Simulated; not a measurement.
The crystal of CaSi (Cmcm), relaxed at this level, has 23.77 Å³/atom and no gap on the mesh:

Space group Cmcm (No. 63). a = 4.536 Å, b = 10.759 Å, c = 3.896 Å, α = 90.00°, β = 90.00°, γ = 90.00°
| atom | site | symmetry | x | y | z |
| --- | --- | --- | --- | --- | --- |
| Ca | 4c | m2m | 0.0000 | 0.3607 | 0.7500 |
| Si | 4c | m2m | 0.0000 | 0.0691 | 0.7500 |

Cells of 10 atoms of this composition were thrown in at random at the volumes given and pushed apart as soft spheres, like charges further apart, which can already order a small cell. Each cell was relaxed without symmetry on coarser meshes and computed once more; the crystal stands on its own mesh of 10×10×12. All numbers below come from an electronic-structure code, DFT PBE, scalar-relativistic, plane waves, PAW.

Plane waves to 420 eV, a k mesh through Γ of 6×5×6 on the computed 10-atom cell and Gaussian smearing (0.02 eV); no spin polarisation. Other cells take the settings in the table.

The relaxation ran on 2×2×2 (shifted) k points with a smearing of 0.1 eV.

Problem. Where do the relaxations end?

Solution. One draw a row:

```json
{"start V/V(crystal)": "1.00", "E − E(crystal) (meV/atom)": "299", "final V/V(crystal)": "1.084", "gap on mesh (eV)": "0.00", "space group at 0.1 Å": "P1", "k mesh": "6×5×6", "smearing (eV)": "0.10", "P (GPa)": "0.0", "largest force (eV/Å)": "0.32"}
{"start V/V(crystal)": "1.08", "E − E(crystal) (meV/atom)": "208", "final V/V(crystal)": "1.047", "gap on mesh (eV)": "0.00", "space group at 0.1 Å": "P1", "k mesh": "6×5×6", "smearing (eV)": "0.02", "P (GPa)": "0.1", "largest force (eV/Å)": "0.27"}
{"start V/V(crystal)": "1.25", "E − E(crystal) (meV/atom)": "273", "final V/V(crystal)": "1.046", "gap on mesh (eV)": "0.00", "space group at 0.1 Å": "P1", "k mesh": "6×6×4", "smearing (eV)": "0.10", "P (GPa)": "0.1", "largest force (eV/Å)": "0.19"}
```

The smearing is narrow for a metal on this mesh.

Cost: 6 runs of about 12 core-minutes in all (earlier runs that led there not counted), on Arm Neoverse V1 (shared hosts).